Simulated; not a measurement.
The system is TiSi.

```
Ti Si
1.0
     3.79895    0.00000    0.00000
     0.00000    1.80670    2.13948
     0.00000   -1.80670    2.13948
Ti Si
1 1
Direct
  0.00000 0.04484 0.04484
  0.50000 0.55666 0.55666
```

The cell comes from a database or a generator and needn't be the stable form of this composition.

A run of the program on this cell left the log below. Logs are shortened: lines on timing, memory, paths and dates and some standing lists are left out, and cuts for length are marked.

```text
Warning: RAYON_NUM_THREADS=2 ignored (pool sized by the plan → 2); use --threads N
zone centre: on kpoints.mp_grid the ground state, and the responses unless they are solved on pairs of k-points, stand on 48 of the mesh's 245 k-points, reduced under 4 symmetry operations, with k and −k counted as one. Each operation leaves every solved displacement unchanged or reverses it
Engine: dft, aarch64-unknown-linux-gnu
Pseudopotentials: kind: paw
Pseudopotential: Ti, paw, valence charge 12, recommended cutoff 420 eV (normal), Ti.paw
Pseudopotential: Si, paw, valence charge 4, recommended cutoff 420 eV (normal), Si.paw
Functional definition: PBEsol
  exchange = pbesol_x
  correlation = pbesol_c
Crystal: 2 atoms, lattice volume = 29.369 Å³
Basis set: ecut = 420 eV, 573 PW (Γ), exchange–correlation on 54×40×40 points (8 copies of the dense FFT grid, shifted against one another)
Bands: 12, of which v1, the nominal top of the filled ones, is band 8 counted from 1 (7 counted from 0)
Symmetry: 4 space group operations
k-points: 48 of 245 (time reversal used)
Non-local potential: Ti, projectors of the file, l = 0: 3, l = 1: 2, l = 2: 3, l = 3: 1
Non-local potential: Si, projectors of the file, l = 0: 2, l = 1: 2, l = 2: 2
PAW form: soft (Blöchl's): semilocal exchange-correlation on the pseudo side does not see the compensation charge
PAW frozen core: Ti, regenerated for the run's functional, and the local potential with it (the file was generated under x = pbe(κ = 0.804, μ = 0.2195149727645171), c = pbe(β = 0.06672455060314922))
PAW frozen core: Si, regenerated for the run's functional, and the local potential with it (the file was generated under x = pbe(κ = 0.804, μ = 0.2195149727645171), c = pbe(β = 0.06672455060314922))
PAW one-centre angular grid: Ti, 590 points (default); XC on 64 Gauss nodes
PAW one-centre angular grid: Si, 110 points (default); XC on 64 Gauss nodes
Initial density: superposition of atomic densities (neutral atoms: chi_scale 0, normalization atom), corrected by the library's trained network
Initial wavefunctions: pseudopotential atomic-orbital guess
Functional: x = pbesol(κ = 0.804, μ = 0.12345679012345678), c = pbesol(β = 0.046)
SCF iter   1: F=—  HF=-3096.618499 eV  |F-HF|=—  |Δ(HF+E_count)|=         —  Δρ=6.11e-3  dr2=7.02e-3  ethr=1.77e-3  ⟨swp⟩=5.0  Hψ=3113  notcnv=0
preconditioner: auto → none  [metal: Δε(μ)=0.120 eV  Ē_g=6.207 eV  σ=0.050 eV  W_gap=0.49  n_scr=6 (ndim 8)  ℏωp=19.4 eV  f_vac=0.000  D(μ)=0.77/eV (n_scr^D=2)  sad-step TF]
SCF iter   2: F=—  HF=-3096.616305 eV  |F-HF|=—  |Δ(HF+E_count)|=   2.19e-3  Δρ=2.89e-3  dr2=1.67e-3  ethr=4.39e-5  ⟨swp⟩=2.3  Hψ=1201  notcnv=0
SCF iter   3: F=—  HF=-3096.615817 eV  |F-HF|=—  |Δ(HF+E_count)|=   4.89e-4  Δρ=2.62e-4  dr2=1.15e-5  ethr=1.04e-5  ⟨swp⟩=3.0  Hψ=1116  notcnv=0
SCF iter   4: F=—  HF=-3096.615818 eV  |F-HF|=—  |Δ(HF+E_count)|=   1.06e-6  Δρ=2.88e-5  dr2=1.42e-7  ethr=7.20e-8  ⟨swp⟩=2.2  Hψ=771  notcnv=0
SCF iter   5: F=—  HF=-3096.615816 eV  |F-HF|=—  |Δ(HF+E_count)|=   1.64e-6  Δρ=5.08e-6  dr2=5.79e-9  ethr=8.85e-10  ⟨swp⟩=2.6  Hψ=960  notcnv=0
SCF iter   6: F=—  HF=-3096.615816 eV  |F-HF|=—  |Δ(HF+E_count)|=   2.09e-9  Δρ=1.58e-6  dr2=8.90e-10  ethr=3.62e-11  ⟨swp⟩=2.3  Hψ=879  notcnv=0
SCF iter   7: F=-3096.615816 eV  HF=-3096.615816 eV  |F-HF|=5.00e-12  |Δ(HF+E_count)|=  3.12e-10  Δρ=1.79e-7  dr2=7.74e-12  ethr=1.00e-12  ⟨swp⟩=3.9  Hψ=2690  notcnv=0
SCF 1 converged in 7 iterations: F = -3096.615816 eV  dr2 = 7.74e-12
  greatest PAW one-centre occupation: 0.999 electrons in one spin orbital (limit 2), on the Ti atom at site 0 (counted from 0), in its partial waves of l = 0
DFPT response loops at Γ: preconditioner auto → Kerker (q_TF=auto, 2.466 Å⁻¹) (partly filled bands, converged f_vac=0.000); β = 1.00, the filter's whole step (`scf.mixing.beta` (0.50) is not read by the response loops under this deck's `scf.mixing.preconditioner`; to damp them name `kerker` or `kerker_dos`, under which they read `scf.mixing.beta`, and type it under 1.00, their step now; both keys bind the ground state too); Broyden in place of MSR1
SCF converged after 7 iterations
Free energy (F): -3096.615816 eV
Harris-Foulkes:  -3096.615816 eV  (|F-HF|=5.00e-12)
Internal energy: -3096.608056 eV  (E = F + TS)
E sigma→0 (E₀):  -3096.611936 eV
Entropy (-TS):   -0.007760 eV (-3.880 meV/atom)
Fermi energy:    13.209576 eV
--- Per-component energies (eV) ---
  E_band       = -129.591688
  E_kinetic    = 316.292767
  E_local      = -961.030146  (includes V_loc(G=0)·N_el)
  E_nonlocal   = 35.207988
  E_hartree    = 412.317155
  E_xc         = -153.435999
  E_vxc        = -171.062437  (∫ρ·V_xc dr)
  E_paw        = -1521.774192  (= ΣΔE_a)
  E_vpaw       = -173.634250  (= ΣTr[D̂ρ^β])
  E_aug_tail   = 0.000132  (compensation charges beyond the density's cutoff)
  E_ewald      = -1224.356707
  E_core_change = 0.170945  (= ΣΔE_core)
  E_smearing   = -0.007760  (= −TS)
  E_closure    = -0.000000  (closes the sum)
  Σ components = -3096.615816   (vs F -3096.615816, Δ=0.00e0)
--- Band table (eV; the first three rows and the last of 48) ---
  k-point 0: bands = ["-43.2175", "-19.7353", "-19.3234", "-19.2340", "1.5302", "10.8190", "11.5945", "12.1378", "14.8547", "15.5560", "16.0254", "18.3242"]
  k-point 1: bands = ["-43.2046", "-19.7221", "-19.3971", "-19.2595", "1.9375", "11.1072", "11.3202", "12.0409", "15.1934", "15.6307", "15.6692", "16.5169"]
  k-point 2: bands = ["-43.1756", "-19.6924", "-19.6190", "-19.2553", "3.1174", "10.3057", "10.8006", "11.9267", "15.0754", "15.4279", "15.7479", "16.5907"]
  k-point 47: bands = ["-43.0909", "-19.7570", "-19.6728", "-19.6360", "8.2366", "8.6019", "9.6685", "11.4179", "14.7200", "14.7566", "16.1650", "17.1764"]
--- Phonons (Γ-DFPT): 6 representative perturbations + reference, on 48 of 245 k-points (Σ response iterations 18) ---
  k mesh reduced under 4 symmetry operations, with k and −k counted as one. Each operation leaves every solved displacement unchanged or reverses it
  ASR residual: 1.329e-4 → 0.000e0 eV/Å²; symmetrization residual: 1.296e-6 eV/Å²
  ASR residual per site (eV/Å²): 1.33e-4 7.50e-5
  Γ frequencies (cm⁻¹): 0.00 0.00 0.00 121.88 306.92 356.35
  non-analytic LO–TO correction: not included (Born effective charges unavailable; polar crystals: no LO–TO splitting at Γ)
```

**Question.** Write the input and the command behind it.

**Answer.** Phonons with PBEsol, no spin polarisation. The files as run (others can give the same):

input.yaml
```yaml
crystal:
  lattice:
    - [3.798949, 0.0, 0.0]
    - [0.0, 1.806697, 2.139481]
    - [0.0, -1.806697, 2.139481]
  atoms:
    - { symbol: Ti, position: [0.0, 0.044836, 0.044836] }
    - { symbol: Si, position: [0.5, 0.556664, 0.556664] }
hamiltonian:
  xc: pbesol
  pseudopotentials: { kind: paw }
kpoints:
  mp_grid: { grid: [5, 7, 7] }
scf:
  occupations: { method: fermi_dirac, width: 0.05 }
phonons:
  method: dfpt
```

Potentials or basis: built-in PAW.
Launch:
```bash
$ dft run input.yaml --threads 2 --pin off --max-ram 5632MiB --backend cpu --events-out ev --progress --plain --runs-dir out
```

Caveat: the PAW data sets come from PBE, with cores solved anew for the run's functional, which leaves a small shift of forces and pressure.

The PBEsol phonon run behind this took 5.5 s of wall time on 2 threads of Arm Neoverse V2, with a peak memory of 0.35 GiB. The host was shared, and the program was a development build.
